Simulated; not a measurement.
A 5-atom cell of SrSn2As2 started from a crystallographic database was relaxed with 4 functionals, cell and atoms free, the symmetry of the start kept (meshes: PBE 6×6×6, r2SCAN 6×6×6, PBEsol 6×6×6, LDA 6×6×6). No spin polarisation and no zero-point or thermal motion.

The PBEsol result:
```yaml
crystal:
  lattice:
    - [2.10769, 1.21687, 8.79084]
    - [-2.10769, 1.21687, 8.79084]
    - [0.00000, -2.43375, 8.79084]
  atoms:
    - { symbol: Sr, position: [0.79194, 0.79194, 0.79194] }
    - { symbol: Sn, position: [0.00046, 0.00046, 0.00046] }
    - { symbol: Sn, position: [0.58342, 0.58342, 0.58342] }
    - { symbol: As, position: [0.38511, 0.38511, 0.38511] }
    - { symbol: As, position: [0.19877, 0.19877, 0.19877] }
```

It is trigonal, R-3m (No. 166); conventional cell a = 4.215 Å, c = 26.373 Å, 27.06 Å³ an atom. Sr has 6 As at 3.11 Å; Sn has 3 As at 2.78 Å; As has 3 Sn at 2.78 Å and 3 Sr at 3.11 Å.

(1) Order the functionals by the relaxed volume, smallest first.
A. r2SCAN
B. LDA
C. PBE
D. PBEsol

(2) How does the cell change with PBE?

(3) How does the cell change with r2SCAN?

(4) Held at the r2SCAN cell, what mean stress does LDA find, and does its sign point to its own minimum?

## Answers

(1) B (26.24 Å³/atom), D (27.06 Å³/atom), A (27.98 Å³/atom), C (28.70 Å³/atom).

(2) a = 4.276 Å, c = 27.183 Å; the volume differs by +6.1 % from PBEsol's. Sr has 6 As at 3.16 Å; Sn has 3 As at 2.83 Å; As has 3 Sn at 2.83 Å and 3 Sr at 3.16 Å.

(3) a = 4.243 Å, c = 26.924 Å; the volume differs by +3.4 % from PBEsol's. Sr has 6 As at 3.15 Å; Sn has 3 As at 2.80 Å; As has 3 Sn at 2.80 Å and 3 Sr at 3.15 Å.

(4) Yes. LDA -2.81 GPa, and its relaxed volume is -6.2 % from r2SCAN's. Compression counts positive, so a positive stress asks for a larger cell.

Wall time of the runs with 5 atoms in the input: LDA single point, 8.5 s; PBE band structure, 12 s; PBEsol relaxation, 32 s; LDA relaxation, 40 s; PBE relaxation, 43 s; r2SCAN relaxation, 64 s. They ran on 2 threads of AMD EPYC 7R13 (Zen 3). Launch command: `dft run input.yaml --threads 2 --pin off --max-ram 20275MiB --backend cpu --events-out ev --progress --plain --runs-dir out`. This isn't a like-for-like benchmark. The hosts were shared, and the program was a development build.
